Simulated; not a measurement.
A plane-wave DFT run (scalar-relativistic PAW potentials unless the input names others): input and command.

```yaml
crystal:
  lattice:
    - [4.8002881848, 0.0, 0.0]
    - [0.0, 4.8002881848, 0.0]
    - [0.0, 0.0, 4.8002881848]
  atoms:
    - { symbol: Zr, position: [0.2506328223, 0.2506328223, 0.7494107838] }
    - { symbol: Zr, position: [0.7494107838, 0.2506328223, 0.2506328223] }
    - { symbol: Zr, position: [0.2506328223, 0.7494107838, 0.2506328223] }
    - { symbol: Zr, position: [0.7518548609, 0.7518548609, 0.7518548609] }
    - { symbol: O, position: [-0.0072164451, -0.0072164451, -0.0072164451] }
    - { symbol: O, position: [0.4927835549, 0.4927835549, 0.4927835549] }
basis:
  ecutwfc: 420
kpoints:
  mp_grid: { grid: [10, 10, 10] }
hamiltonian:
  xc: pbesol
  hubbard: { sites: [{ species: O, l: f, u_eff: 4.0 }] }
scf:
  occupations: { method: gaussian, width: 0.15 }
  max_iter: 50
output:
  forces: true
  eigenvalues: true
  stress: true
```

```bash
dft run input.yaml --threads 2 --pin off --max-ram 5120MiB --backend cpu --events-out ev --progress --plain --runs-dir out
```

Problem. What will the program do with this input?

Solution. The program refuses it, because of a U on a shell that isn't there (hamiltonian.hubbard: not typed → {"sites": [{"species": "O", "l": "f", "u_eff": 4.0}]}). Without that key it is accepted.

Abridged log:
```
Error: inconsistent input (hamiltonian.hubbard.sites[].l, hamiltonian.hubbard.sites[].shell): the file of O doesn't list 4f, and it can't be added: PBE doesn't bind the shell 4f of the free atom, whose level lies at +1.15 eV. Type an atom or ion with it (hamiltonian.pseudopotentials.projection_atoms), take another file or name another shell
```